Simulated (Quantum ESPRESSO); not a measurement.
# BiBrO under changes of volume

One of the cells (20.644 Å³/atom); the others are scaled copies at fixed shape and fractional positions:

```
Bi Br O
1.0
     3.91600    0.00000    0.00000
     0.00000    3.91600    0.00000
     0.00000    0.00000    8.07700
Bi Br O
2 2 2
Direct
  0.50000 0.00000 0.84600
  0.00000 0.50000 0.15400
  0.50000 0.00000 0.34700
  0.00000 0.50000 0.65300
  0.50000 0.50000 0.00000
  0.00000 0.00000 0.00000
```

* Program: Quantum ESPRESSO 7.5
* Functional: LDA
* Potentials or basis: PseudoDojo 0.4.1 SR LDA standard
* Cutoff: 1143 eV
* Density cutoff: 4572 eV
* k mesh: 7 × 7 × 4
* Occupations: fermi-dirac, width 0.05 eV
* Spin: no spin polarisation

```tsv
volume (Å³/atom)	energy over the lowest point (meV/atom)	pressure (GPa)	gap on the mesh (eV)	largest force (eV/Å)
19.405	8.54	3.9	2.06	0.801
19.818	1.47	1.6	2.06	0.517
20.231	0.00	-0.5	2.06	0.255
20.644	3.54	-2.3	2.05	0.186
21.056	?	?	?	?
21.469	23.53	-5.4	2.02	0.418
21.882	39.08	-6.7	2.01	0.610
```

Q: What does the run at 21.056 Å³/atom give?

A: Energy over the lowest point 11.54 meV/atom; pressure -3.9 GPa; gap on the mesh 2.04 eV; largest force 0.252 eV/Å.

Worked out: A Birch-Murnaghan fit of order 3 (a polynomial in V^(-2/3)) to the other rows has its minimum at 20.14 Å³/atom with B0 = V·E''(V) = 97 GPa and B' = 4.5 at fixed shape and positions, which overstates the stiffness. It gives 11.53 meV/atom at 21.056 Å³/atom, against the run's 11.54, and -dE/dV = -3.9 GPa, against -3.9. A parabola through the other rows of the gap, of slope -0.643 eV per unit of ln V there, gives 2.04 eV, against the run's 2.04.

Energies are extrapolated to zero smearing.

Caveats: spin-orbit coupling is left out, which as a rule narrows the gap of such compounds by several tenths of an eV; an odd mesh through Γ misses points on the zone boundary, where band edges often lie.

Run times: 7 timed runs behind this (LDA single point; inputs of 6 atoms) took 89 s to 1.8 min of wall time each (median 92 s), on 2 MPI ranks of Arm Neoverse V2. Launch command: `OMP_NUM_THREADS=1 mpirun -n 2 pw.x -nk 2 -in pw.in > pw.out`. The hosts were shared, so the times are rough.
